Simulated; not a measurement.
# One atom moved over a plane in MgTl

Theory: DFT PBEsol, scalar-relativistic, plane waves, PAW. Cutoff 420 eV, Γ-centred 14×14×14 k-points, Gaussian smearing of 0.15 eV. Spin–orbit coupling is left out, which can shift energies with elements as heavy as these. No spin polarisation. Energies are free energies at this smearing, counted from the undisturbed cell; pressure is positive in compression.

Zero of the scan (as given, not relaxed at this level; it stands at -0.6 GPa, and it needn't be the usual structure):

```
Mg Tl
1.0
     3.63500    0.00000    0.00000
     0.00000    3.63500    0.00000
     0.00000    0.00000    3.63500
Mg Tl
1 1
Direct
  0.00000 0.00000 0.00000
  0.50000 0.50000 0.50000
```

Atom 1 (Mg) is moved by p along (0.707, 0.707, 0.000) and q along (0.000, 0.000, 1.000) (Å), all else fixed. Points are written (p, q).

Energy above the undisturbed cell in eV/cell (a dash: not computed):

```
 p \ q  -0.600  -0.300  0.000  0.300  0.600
-0.600    1.07    0.55      ?   0.55   1.07
-0.300    0.45    0.18      ?   0.18   0.45
 0.000    0.29    0.08   0.00   0.08   0.29
 0.300    0.45    0.18      ?   0.18   0.45
 0.600    1.07    0.55      ?   0.55   1.07
```

Fill in the withheld energies.

(-0.600, 0.000): 0.38; (-0.300, 0.000): 0.08; (0.300, 0.000): 0.08; (0.600, 0.000): 0.38.

Timing: 9 of the runs behind this (PBEsol single point; inputs of 2 atoms) needed 4.9 to 70 s of wall time each (median 41 s), on one thread of Arm Neoverse V1. Launch command: `dft run input.yaml --threads 1 --pin off --max-ram 2560MiB --backend cpu --events-out ev --progress --plain --runs-dir out`. The hosts were shared with other jobs. The program was a development build.
